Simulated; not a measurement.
## CaZn (Pm-3m), a sublattice moved along a line

Computed with DFT PBEsol, scalar-relativistic, plane waves, PAW. The runs took a 420 eV cutoff, a Γ-centred 14×14×14 mesh and Gaussian smearing (0.15 eV). No spin polarisation. Energies are free energies at this smearing, counted from the undisturbed cell; pressure is positive in compression.

Zero of the scan (as given, not relaxed at this level; it stands at -1.0 GPa, and it needn't be the usual structure):

```
Ca Zn
1.0
     3.64868    0.00000    0.00000
     0.00000    3.64868    0.00000
     0.00000    0.00000    3.64868
Ca Zn
1 1
Direct
  0.00000 0.00000 0.00000
  0.50000 0.50000 0.50000
```

Every Ca atom is moved by x along the Cartesian unit vector (-0.577, -0.577, -0.577); the cell and all other atoms stay fixed. The cell is metallic on the mesh throughout.

| x (Å) | ΔE (meV/cell) | force along x on the moved atoms (eV/Å) | pressure (GPa) |
| --- | --- | --- | --- |
| -0.5000 | 332.1 | 1.53 | 1.8 |
| -0.2500 | 73.7 | 0.61 | -0.4 |
| 0.0000 | 0.0 | 0.00 | -1.0 |
| 0.3750 | 174.4 | -1.01 | 0.5 |

Timing: 4 of the runs behind this (PBEsol single point; inputs of 2 atoms) took 8.8 to 32 s of wall time each, on one thread (processor not recorded). Launch command: `dft run input.yaml --threads 1 --pin off --max-ram 1228MiB --backend cpu --events-out ev --progress --plain --runs-dir out`. The program was a development build.
